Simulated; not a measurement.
**Li3Sb: the cell at several levels of theory**

The task here is to estimate one member of a computed series from the others.

Program: an electronic-structure code. PAW datasets, plane waves, zero pressure. The values are computed, spin-unpolarised, and not measurements.

## The cell

It is cubic, Fm-3m (No. 225); conventional cell a = 6.545 Å, 17.52 Å³ an atom. Li has 8 Li at 2.83 Å; Li has 4 Sb at 2.83 Å and 4 Li at 2.83 Å; Sb has 8 Li at 2.83 Å.

As a file:

```
CELL_PARAMETERS angstrom
0.00000 3.27246 3.27246
3.27246 0.00000 3.27246
3.27246 3.27246 0.00000
ATOMIC_POSITIONS crystal
Li 0.50000 0.50000 0.50000
Li 0.75000 0.75000 0.75000
Li 0.25000 0.25000 0.25000
Sb 0.00000 0.00000 0.00000
```

The first run:

input.yaml

```yaml
crystal:
  lattice:
    - [0.0, 3.2724613356, 3.2724613356]
    - [3.2724613356, 0.0, 3.2724613356]
    - [3.2724613356, 3.2724613356, 0.0]
  atoms:
    - { symbol: Li, position: [0.5, 0.5, 0.5] }
    - { symbol: Li, position: [0.75, 0.75, 0.75] }
    - { symbol: Li, position: [0.25, 0.25, 0.25] }
    - { symbol: Sb, position: [0.0, 0.0, 0.0] }
kpoints:
  mp_grid: { grid: [6, 6, 6] }
hamiltonian:
  xc: pbe
scf:
  occupations: { method: fermi_dirac, width: 0.02 }
relax:
  f_tol: 0.005
  cell: {}
output:
  write_density: true
  write_potential: true
  elf: true
  volumetric_format: npy
```

Command:

```
dft run input.yaml --threads 2 --pin off --max-ram 18432MiB --backend cpu --events-out ev --progress --plain --runs-dir out
```

Among the steps run: Relaxing with PBE; Relaxing with r2SCAN; Relaxation with PBEsol; LDA: cell and atoms; Relaxation with HSE06.

One table of the session follows, with a row left open; its other results are not shown here.

| level | a (Å) | volume (Å³/atom) |
| --- | --- | --- |
| PBE | ? | ? |
| r2SCAN | 6.542 | 17.503 |
| PBEsol | 6.488 | 17.070 |
| LDA | 6.381 | 16.236 |
| HSE06 | 6.517 | 17.300 |

**Question.** Estimate the row for PBE.

The run gave: a (Å): 6.551; volume (Å³/atom): 17.575. In the column «a (Å)» it is the highest.

From the start to the first minimum the volume moved by +0.3 %. The volume runs from LDA (least) to PBE (most), a spread of 8.2 %, or 2.7 % in length if all axes shared it alike. The meshes differ: PBE 6×6×6, r2SCAN 6×6×6, PBEsol 6×6×6, LDA 6×6×6, HSE06 4×4×4.

Wall times with 4 atoms in the input: PBE relaxation, 1.6 s on 2 threads; LDA relaxation, 1.9 s on 2 threads; PBEsol relaxation, 2 s on 2 threads; r2SCAN relaxation, 3.7 s on 2 threads; HSE06 relaxation, 2.2 min on one NVIDIA H100 GPU, with 2 threads. They ran on 2 threads of AMD EPYC 7R13 (Zen 3), plus one NVIDIA H100 GPU for one of the runs. This isn't a like-for-like benchmark. The hosts were shared, and the program was a development build.
